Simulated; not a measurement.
Crystal: AlAs.

```
CELL_PARAMETERS angstrom
0.00000 2.83040 2.83040
2.83040 0.00000 2.83040
2.83040 2.83040 0.00000
ATOMIC_POSITIONS crystal
As 0.75000 0.75000 0.75000
Al 0.00000 0.00000 0.00000
```

Program: an electronic-structure code. Alike in all runs: task band structure; potentials or basis built-in PAW; cell as given; smearing fermi-dirac 0.05 eV. Hardware: 2 threads of Intel(R) Xeon(R) Processor @ 2.50GHz (Skylake/Cascade Lake) (shared host).

Q: Order these runs on this cell by their wall time, lowest first.
A. level LDA; spin SOC, no magnetisation; k mesh 6 × 6 × 6; cutoff (eV) 420; points for each segment of the path 14; mesh quality not flagged
B. level PBEsol; spin off; k mesh 8 × 8 × 8; cutoff (eV) 420; points for each segment of the path 14; mesh quality not flagged
C. level r2SCAN0; spin off; k mesh 4 × 4 × 4; cutoff (eV) 500; points for each segment of the path 4; mesh quality coarse

A: B (9.4 s), A (24 s), C (410 s).

Caveats: some runs use coarse meshes.

Runs at the PBE level aren't shown here.
